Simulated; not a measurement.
**MnHg: compression at zero temperature**

The task here is to estimate one member of a computed series from the others.

Computed with an electronic-structure code (DFT PBEsol, scalar-relativistic, plane waves, PAW, unless a step's input says otherwise).

## The system as given

The structure is cubic, space group Pm-3m (No. 221). The conventional cell has a = 3.240 Å, b = 3.240 Å, c = 3.240 Å, α = 90.00°, β = 90.00°, γ = 90.00°. Mn (site symmetry m-3m) has 8 Hg at 2.81 Å as nearest neighbours. Hg (site symmetry m-3m) is surrounded by 8 Mn at 2.81 Å.

As a file:

```cif
data_structure
_symmetry_space_group_name_H-M 'P 1'
_symmetry_Int_Tables_number 1
_cell_length_a 3.2395
_cell_length_b 3.2395
_cell_length_c 3.2398
_cell_angle_alpha 90.000
_cell_angle_beta 90.000
_cell_angle_gamma 90.000
_cell_volume 34.00
loop_
_atom_site_label
_atom_site_type_symbol
_atom_site_fract_x
_atom_site_fract_y
_atom_site_fract_z
_atom_site_occupancy
Mn1 Mn 0.50000 0.50000 0.50000 1
Hg1 Hg 0.00000 0.00000 0.00000 1
```

It is the result of an earlier relaxation at this level (volume 17.00 Å³/atom; gap on the mesh: none (metal), site moments up to 3.7 μB).

The first run:

input.yaml reads:

```yaml
crystal:
  lattice:
    - [3.2604893047, 0.0, 0.0]
    - [0.0, 3.2604893047, 0.0]
    - [0.0, 0.0, 3.2607846003]
  atoms:
    - { symbol: Mn, position: [0.5, 0.5, 0.5], spin: 4.04 }
    - { symbol: Hg, position: [0.0, 0.0, 0.0] }
basis:
  ecutwfc: 420
kpoints:
  mp_grid: { grid: [12, 12, 12] }
hamiltonian:
  xc: pbesol
scf:
  occupations: { method: gaussian, width: 0.1 }
output:
  forces: true
  stress: true
  eigenvalues: true
  populations: true
magnetization:
  spin_polarized: true
relax:
  adjacent_minimum: "off"
  f_tol: 0.008
  max_steps: 50
  cell: { stress_tol: 0.08, p_target: -2.0 }
```

The run is started by

```
$ dft run input.yaml --threads 1 --pin off --max-ram 1331MiB --backend cpu --events-out ev --progress --plain --runs-dir out
```

Steps of the session up to this table: Relaxing at -2 GPa; Target pressure 2 GPa; 5 GPa; Relaxing at 10 GPa; Relaxing at 20 GPa; 40 GPa.

One table of the session follows, with a row left open; its other results are not shown here.

Lengths are those of the vectors of the cell that was run:

```
P (GPa)  V (Å³/atom)  a (Å)  b (Å)  c (Å)  ΔH (eV/atom)
     -2        17.42  3.266  3.266  3.266        -0.214
      0        17.00  3.239  3.239  3.240         0.000
      2            ?      ?      ?      ?             ?
      5        16.28  3.193  3.193  3.193         0.519
     10        15.55  3.145  3.145  3.145         1.015
     20        14.62  3.080  3.080  3.081         1.954
     40        13.34  2.988  2.988  2.989         3.693
```

Q: Estimate the row for P (GPa) = 2 from the others.

Worked estimate for «V (Å³/atom)». A straight line through the neighbours (0, 17.00) and (5, 16.28) gives 17.00 + (16.28 − 17.00) × (2 − 0) / (5 − 0) = 16.71; a parabola fitted to 4 rows on both sides gives 16.72.

The run gave: V (Å³/atom): 16.70; a (Å): 3.220; b (Å): 3.220; c (Å): 3.221; ΔH (eV/atom): 0.210. In «V (Å³/atom)» the line misses by +0.01 and the parabola by +0.02.

ΔH is E + PV over the energy at zero pressure; a, b and c are the vectors of the computed cell. 

Caveats from the session: Other structures may take over in this range; these runs cannot find them. Warnings in the runs' records: near symmetry operations not taken.

Run times: 7 timed runs behind this (inputs of 2 atoms) took 41 s to 2.8 min of wall time each (median 76 s), on one thread of Arm Neoverse V1 (where recorded). For example: PBEsol cell relaxation, 2.8 min. Some hosts were shared with other jobs. The program was a development build.
